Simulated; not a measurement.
**Relaxation of YTe**

The calculation used DFT PBEsol, scalar-relativistic, plane waves, PAW. Run with 420 eV cutoff, 12×12×12 k-mesh, Gaussian smearing of 0.10 eV, no spin polarisation.

What was changed: relaxed at 3 GPa.

A cell with an odd number of electrons and no spin polarisation is a metal by construction and may be lower with spin.

Command:

```bash
dft run input.yaml --threads 1 --pin off --max-ram 2560MiB --backend cpu --events-out ev --progress --plain --runs-dir out
```

Input:

```yaml
crystal:
  lattice:
    - [0.0, 3.0111982082, 3.0111982082]
    - [3.0111982082, 0.0, 3.0111982082]
    - [3.0111982082, 3.0111982082, 0.0]
  atoms:
    - { symbol: "Y", position: [0.0, 0.0, 0.0] }
    - { symbol: Te, position: [0.5, 0.5, 0.5] }
basis:
  ecutwfc: 420
kpoints:
  mp_grid: { grid: [12, 12, 12] }
hamiltonian:
  xc: pbesol
scf:
  occupations: { method: gaussian, width: 0.1 }
output:
  forces: true
  stress: true
  eigenvalues: true
relax:
  adjacent_minimum: "off"
  f_tol: 0.008
  max_steps: 50
  cell: { stress_tol: 0.08, p_target: 3.0 }
```

F is the free energy. Steps run on the plane waves of an earlier cell, but the last one, and at times one on the way, on a freshly chosen basis, so a repeated geometry can differ a little in energy. The relaxation lowers the enthalpy F + PV at the target pressure, so F itself can rise.

Steps:

```csv
step,F − F(1) (eV),largest force component (eV/Å),V (Å³/atom),P (GPa)
1,0.0000,0.000,27.303,2.07
2,0.0271,0.000,26.603,4.20
3,0.0097,0.000,26.994,2.98
4,0.0097,0.000,26.994,2.98
```

Relaxed structure:

```yaml
crystal:
  lattice:
    - [0.00000, 2.99978, 2.99978]
    - [2.99978, 0.00000, 2.99978]
    - [2.99978, 2.99978, 0.00000]
  atoms:
    - { symbol: Y, position: [0.00000, 0.00000, 0.00000] }
    - { symbol: Te, position: [0.50000, 0.50000, 0.50000] }
```

The structure is cubic, space group Fm-3m (No. 225). The conventional cell has a = 6.000 Å, b = 6.000 Å, c = 6.000 Å, α = 90.00°, β = 90.00°, γ = 90.00°. Y (site symmetry m-3m) has 6 Te at 3.00 Å as nearest neighbours. Te (site symmetry m-3m) is surrounded by 6 Y at 3.00 Å.

The run converged. Time: 15 s on 1 thread of Arm Neoverse V2 (shared host), peak memory 0.37 GiB.